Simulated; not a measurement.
# CuCl (P6_3mc): further runs

The runs below take CuCl through band structure, with PBEsol.

Everything below comes from runs of the program. Logs are shortened: lines on timing, memory, paths and dates and some standing lists are left out, and cuts for length are marked.

### Step 1. The structure

Symmetry: P6_3mc, No. 186, hexagonal system. Conventional cell: a = 3.910 Å, b = 3.910 Å, c = 6.420 Å, α = 90.00°, β = 90.00°, γ = 120.00°. Around Cu (site symmetry 3m) lie 4 Cl at 2.38 to 2.47 Å. Around Cl (site symmetry 3m) lie 4 Cu at 2.38 to 2.47 Å.

### Step 2. Band structure, PBEsol

input.yaml

```yaml
crystal:
  lattice:
    - [3.91, 0.0, 0.0]
    - [-1.955, 3.3861593288, 0.0]
    - [0.0, 0.0, 6.42]
  atoms:
    - { symbol: Cu, position: [0.6666666667, 0.3333333333, 0.5] }
    - { symbol: Cu, position: [0.3333333333, 0.6666666667, 0.0] }
    - { symbol: Cl, position: [0.6666666667, 0.3333333333, 0.885] }
    - { symbol: Cl, position: [0.3333333333, 0.6666666667, 0.385] }
kpoints:
  mp_grid: { grid: [8, 8, 4] }
  band_path:
    path:
      - [0.0, 0.0, 0.0]
      - [0.5, 0.0, 0.0]
      - [0.3333333333, 0.3333333333, 0.0]
      - [0.0, 0.0, 0.0]
      - [0.0, 0.0, 0.5]
      - [0.5, 0.0, 0.5]
      - [0.3333333333, 0.3333333333, 0.5]
      - [0.0, 0.0, 0.5]
    npoints: 10
scf:
  occupations: { method: fermi_dirac, width: 0.05 }
hamiltonian:
  xc: pbesol
  pseudopotentials: { kind: all_electron, lapw: { basis_error: 0.002 } }
output:
  forces: true
  stress: true
  eigenvalues: true
```

Potentials or basis: all-electron LAPW, scalar-relativistic.

Started as:

```sh
$ dft run input.yaml --threads 2 --pin off --max-ram 8192MiB --backend cpu --events-out ev --progress --plain --runs-dir out
```

The program printed:

```text
Warning: RAYON_NUM_THREADS=2 ignored (pool sized by the plan → 2); use --threads N
LAPW: plane waves up to 8.203 Å⁻¹, error target 2.0e-3 eV per atom; small_component_spin mean_spin; Cl in spheres of 1.064 Å, 15 of its electrons in bands, Dirac shells []; Cu in spheres of 1.312 Å, 19 of its electrons in bands, Dirac shells [] (how accurate: hamiltonian.pseudopotentials.lapw.basis_error, Limitations)
Engine: dft, x86_64-unknown-linux-gnu
Pseudopotentials: kind: all_electron
Pseudopotential: Cu, LAPW, valence charge 19, lapw/all_electron/scalar/gaussian/Cu, Koelling and Harmon's equation, gaussian nucleus
Pseudopotential: Cl, LAPW, valence charge 15, lapw/all_electron/scalar/gaussian/Cl, Koelling and Harmon's equation, gaussian nucleus
Functional definition: PBEsol
  exchange = pbesol_x
  correlation = pbesol_c
Crystal: 4 atoms, lattice volume = 85.000 Å³
Basis set: ecut = 256.3570857206454 eV, 785 PW (Γ), exchange–correlation at level 2
Bands: 41, of which v1, the nominal top of the filled ones, is band 34 counted from 1 (33 counted from 0)
Symmetry: 12 space group operations
Space group: P63mc (ITA 186), of the structure as read, at distance tolerance 4.4e-5 Å
k-points: 30 of 256 (time reversal used)
Non-local potential: Cu, projectors of the file, none
Non-local potential: Cl, projectors of the file, none
Initial density: superposition of atomic densities (chi_scale 0.1, normalization cell, long waves kept (reshape's long-wave potential 0.00 eV rms))
Initial wavefunctions: plane waves of lowest kinetic energy (no species holds an atomic orbital)
Functional: x = pbesol(κ = 0.804, μ = 0.12345679012345678), c = pbesol(β = 0.046)
iter 1 solved again at ethr=8.74e-4 eV; its pass at ethr=1.00e-1 eV (dr2=5.94e-1 eV) is discarded
SCF iter   1: F=—  HF=-115076.159849 eV  |F-HF|=—  |Δ(HF+E_count)|=         —  Δρ=2.18e-2  dr2=5.97e-1  ethr=8.74e-4  ⟨swp⟩=2.0  Hψ=8344  notcnv=0
preconditioner: auto → Resta (q_TF=auto, 2.629 Å⁻¹)  ε∞=7.8  [insulator: Δε(μ)=0.240 eV  Ē_g=9.243 eV  σ=0.050 eV  W_gap=0.79  n_scr=22 (ndim 8)  ℏωp=24.2 eV  f_vac=0.202  D(μ)=0.21/eV (n_scr^D=0)  ε∞_Penn≈7.8]
SCF iter   2: F=—  HF=-115076.352632 eV  |F-HF|=—  |Δ(HF+E_count)|=   1.93e-1  Δρ=9.86e-3  dr2=1.09e-1  ethr=8.74e-4  ⟨swp⟩=3.0  Hψ=4230  notcnv=0
SCF iter   3: F=—  HF=-115075.757992 eV  |F-HF|=—  |Δ(HF+E_count)|=   5.95e-1  Δρ=8.53e-3  dr2=8.67e-2  ethr=1.60e-4  ⟨swp⟩=3.0  Hψ=4050  notcnv=0
SCF iter   4: F=—  HF=-115075.731504 eV  |F-HF|=—  |Δ(HF+E_count)|=         —  Δρ=3.60e-3  dr2=1.73e-2  ethr=1.28e-4  ⟨swp⟩=2.0  Hψ=3609  notcnv=0
the basis was enlarged: its passes take 195.6 KiB over the memory plan, 2 of 2 planned eigensolver slots
iter 5 solved again at ethr=1.91e-6 eV; its pass at ethr=2.54e-5 eV (dr2=1.30e-3 eV) is discarded
SCF iter   5: F=—  HF=-115075.732216 eV  |F-HF|=—  |Δ(HF+E_count)|=   7.12e-4  Δρ=1.09e-3  dr2=1.30e-3  ethr=1.91e-6  ⟨swp⟩=2.0  Hψ=6256  notcnv=0
SCF iter   6: F=—  HF=-115075.731136 eV  |F-HF|=—  |Δ(HF+E_count)|=   1.08e-3  Δρ=4.33e-4  dr2=2.51e-4  ethr=1.91e-6  ⟨swp⟩=2.3  Hψ=3555  notcnv=0
SCF iter   7: F=—  HF=-115075.731237 eV  |F-HF|=—  |Δ(HF+E_count)|=   1.01e-4  Δρ=1.18e-4  dr2=2.53e-5  ethr=3.68e-7  ⟨swp⟩=3.0  Hψ=3732  notcnv=0
SCF iter   8: F=—  HF=-115075.731274 eV  |F-HF|=—  |Δ(HF+E_count)|=   3.73e-5  Δρ=2.98e-5  dr2=1.01e-6  ethr=3.72e-8  ⟨swp⟩=3.0  Hψ=3937  notcnv=0
SCF iter   9: F=—  HF=-115075.731274 eV  |F-HF|=—  |Δ(HF+E_count)|=   1.10e-7  Δρ=9.58e-6  dr2=1.37e-7  ethr=1.48e-9  ⟨swp⟩=3.0  Hψ=3765  notcnv=0
SCF iter  10: F=-115075.731274 eV  HF=-115075.731274 eV  |F-HF|=7.58e-9  |Δ(HF+E_count)|=   2.59e-8  Δρ=3.06e-6  dr2=1.03e-8  ethr=2.02e-10  ⟨swp⟩=3.0  Hψ=3671  notcnv=0
SCF 1 converged in 10 iterations: F = -115075.731274 eV  dr2 = 1.03e-8
NSCF: frozen V_eff on 71 k-points
SCF converged after 10 iterations
Free energy (F): -115075.731274 eV
Harris-Foulkes:  -115075.731274 eV  (|F-HF|=7.58e-9)
Internal energy: -115075.730972 eV  (E = F + TS)
E sigma→0 (E₀):  -115075.731123 eV
Entropy (-TS):   -0.000302 eV (-0.075 meV/atom)
Fermi energy:    6.887040 eV
--- Per-component energies (eV) ---
  E_band       = -4179.403238
  E_kinetic    = 116727.504140
  E_xc         = -5103.226064
  E_electrostatic = -226700.009048  (all electrons and nuclei)
  E_smearing   = -0.000302  (= −TS)
  E_closure    = 0.000000  (closes the sum)
  E_atoms      = -115061.885598  (free atoms, spherical and without spin; not in F)
  Σ components = -115075.731274   (vs F -115075.731274, Δ=0.00e0)
  Basis errors (estimates in eV, not in F): energy 8.6e-4 per atom: plane waves 7.9e-4 (4.9e-4 summed), levels above the bands 9.5e-60, relativity 7.4e-8, radial functions 6.7e-5, core shells 3.2e-10; eigenvalues (radial functions only) 2.1e-6; not estimated: angular momenta, meshes, grids; target (lapw.basis_error) 2.0e-3; muffin-tin radii Cl 1.064 Å, Cu 1.312 Å
--- Forces (eV/Å), atoms counted from 1 ---
  atom   1  Cu    -0.00000000     0.00000000     0.02461768
  atom   2  Cu    -0.00000000    -0.00000000     0.02461768
  atom   3  Cl     0.00000000     0.00000000    -0.02461192
  atom   4  Cl     0.00000000    -0.00000000    -0.02461192
  max |Σ_I F_I| component: 1.15e-5 eV/Å
--- Stress (GPa, compression-positive) ---
       -5.829608       0.000000       0.000000
        0.000000      -5.829608      -0.000000
        0.000000      -0.000000      -5.991686
  P = ⅓ Tr σ = -5.8836 GPa (-58.836 kbar)
--- Band table (eV; the first three rows and the last of 30) ---
  k-point 0: bands = ["-240.4123", "-240.4123", "-179.6354", "-179.6354", "-179.6354", "-179.6354", "-179.6276", "-179.6276", "-103.9528", "-103.9528", "-61.5361", "-61.5361", "-61.5360", "-61.5360", "-61.5333", "-61.5330", "-10.0004", "-9.6281", "0.4810", "1.9080", "1.9080", "1.9636", "1.9636", "2.1533", "5.2470", "5.2470", "5.4245", "5.4245", "5.4917", "6.2468", "6.2468", "6.4472", "6.6730", "6.6730", "7.0122", "9.1096", "13.0486", "13.2011", "13.2011", "13.3910", "14.1294"]
  k-point 1: bands = ["-240.4123", "-240.4123", "-179.6354", "-179.6354", "-179.6354", "-179.6354", "-179.6276", "-179.6276", "-103.9528", "-103.9528", "-61.5361", "-61.5361", "-61.5360", "-61.5360", "-61.5333", "-61.5330", "-9.9487", "-9.6857", "0.6749", "1.8305", "1.9146", "1.9146", "1.9539", "1.9539", "5.2791", "5.2791", "5.4063", "5.4063", "5.6168", "6.2018", "6.3010", "6.3010", "6.6041", "6.6041", "7.6545", "9.0531", "12.6243", "12.8353", "13.2446", "13.2446", "13.8749"]
  k-point 2: bands = ["-240.4123", "-240.4123", "-179.6354", "-179.6354", "-179.6354", "-179.6354", "-179.6276", "-179.6276", "-103.9528", "-103.9528", "-61.5360", "-61.5360", "-61.5360", "-61.5360", "-61.5331", "-61.5331", "-9.8201", "-9.8201", "1.1945", "1.1945", "1.9327", "1.9327", "1.9327", "1.9327", "5.3493", "5.3493", "5.3493", "5.3493", "5.9006", "5.9006", "6.4454", "6.4454", "6.4454", "6.4454", "8.6102", "8.6102", "12.2700", "12.2700", "13.4661", "13.4661", "13.4661"]
  k-point 29: bands = ["-240.4123", "-240.4123", "-179.6354", "-179.6354", "-179.6354", "-179.6354", "-179.6276", "-179.6276", "-103.9528", "-103.9528", "-61.5363", "-61.5363", "-61.5362", "-61.5362", "-61.5331", "-61.5331", "-9.5265", "-9.5265", "0.6087", "0.6087", "1.3710", "1.3710", "2.1017", "2.1017", "5.1907", "5.1907", "5.4169", "5.4169", "5.5442", "5.5442", "5.6692", "5.6692", "5.9299", "5.9299", "10.6575", "10.6575", "12.1314", "12.1314", "12.6589", "12.6589", "15.4033"]
```

It took 55 s on 2 threads of Intel Xeon at 2.50GHz (Skylake/Cascade Lake), shared host; peak memory 0.41 GiB.

Results:

```yaml
Free_energy: -115075.7313 eV
Pressure: -5.9 GPa
Largest_force: 0.025 eV/Å
Band_gap_on_the_k_mesh: 0.34 eV, direct
Band_gap_along_the_path: 0.34 eV, direct
```

Forces in eV/Å, atoms in the order of the input:
```
Cu   0.000  0.000  0.025
Cu   0.000  0.000  0.025
Cl   0.000  0.000 -0.025
Cl   0.000  0.000 -0.025
```

Stress tensor (GPa, compression positive):
```
-5.83  0.00  0.00
 0.00 -5.83  0.00
 0.00  0.00 -5.99
```

Levels at the corners of the path, in eV from the valence-band top:
```tsv
point	band 32	band 33	band 34	band 35	band 36	band 37
Γ	-0.23	0.00	0.00	0.34	2.44	6.38
M	-1.00	-0.58	-0.57	3.11	3.79	4.64
K	-0.98	-0.78	-0.78	4.37	4.37	4.59
Γ	-0.23	0.00	0.00	0.34	2.44	6.38
A	-0.23	-0.23	-0.23	1.94	1.94	5.60
L	-0.80	-0.77	-0.77	3.16	3.16	5.05
H	-1.06	-0.75	-0.75	4.11	4.11	5.58
A	-0.23	-0.23	-0.23	1.94	1.94	5.60
```

As with any semilocal functional, this PBEsol gap is likely too small.

### Step 3. Band structure, PBEsol

input.yaml, as its differences from that of step 2:

```diff
@@ -27,3 +27,6 @@
   xc: pbesol
-  pseudopotentials: { kind: all_electron, lapw: { basis_error: 0.002 } }
+  pseudopotentials:
+    kind: all_electron
+    lapw: { basis_error: 0.002 }
+    relativity: none
 output:
```

Potentials or basis: all-electron LAPW, non-relativistic.

Started as:

```sh
$ dft run input.yaml --threads 2 --pin off --max-ram 8192MiB --backend cpu --events-out ev --progress --plain --runs-dir out
```

Wall time 55 s (2 threads of Intel Xeon at 2.50GHz (Skylake/Cascade Lake), shared host); peak memory 0.41 GiB.

The run converged. Its results:

- Free energy: -114205.7739 eV
- Pressure: -4.8 GPa
- Largest force: 0.057 eV/Å
- Band gap on the k mesh: 0.65 eV, direct
- Band gap along the path: 0.65 eV, direct

Forces in eV/Å, atoms in the order of the input:
```
Cu   0.000  0.000  0.057
Cu   0.000  0.000  0.057
Cl   0.000  0.000 -0.057
Cl   0.000  0.000 -0.057
```

Stress tensor (GPa, compression positive):
```
-4.67  0.00  0.00
 0.00 -4.67  0.00
 0.00  0.00 -5.17
```

Levels at the corners of the path, in eV from the valence-band top:
| point | band 30 | band 31 | band 32 | band 33 | band 34 | band 35 | band 36 | band 37 | band 38 | band 39 |
| --- | --- | --- | --- | --- | --- | --- | --- | --- | --- | --- |
| Γ | -0.43 | -0.43 | -0.22 | 0.00 | 0.00 | 0.65 | 2.76 | 6.52 | 6.68 | 6.68 |
| M | -1.20 | -1.02 | -1.01 | -0.58 | -0.57 | 3.42 | 4.03 | 4.74 | 5.67 | 7.26 |
| K | -1.00 | -1.00 | -0.97 | -0.79 | -0.79 | 4.67 | 4.71 | 4.71 | 6.38 | 6.88 |
| Γ | -0.43 | -0.43 | -0.22 | 0.00 | 0.00 | 0.65 | 2.76 | 6.52 | 6.68 | 6.68 |
| A | -0.77 | -0.23 | -0.23 | -0.23 | -0.23 | 2.24 | 2.24 | 5.77 | 5.77 | 6.93 |
| L | -1.27 | -0.80 | -0.80 | -0.78 | -0.78 | 3.40 | 3.40 | 5.27 | 5.27 | 7.23 |
| H | -1.09 | -1.07 | -1.07 | -0.76 | -0.76 | 4.41 | 4.41 | 5.68 | 5.68 | 5.98 |
| A | -0.77 | -0.23 | -0.23 | -0.23 | -0.23 | 2.24 | 2.24 | 5.77 | 5.77 | 6.93 |

(Part 1 of 2 ends here.)
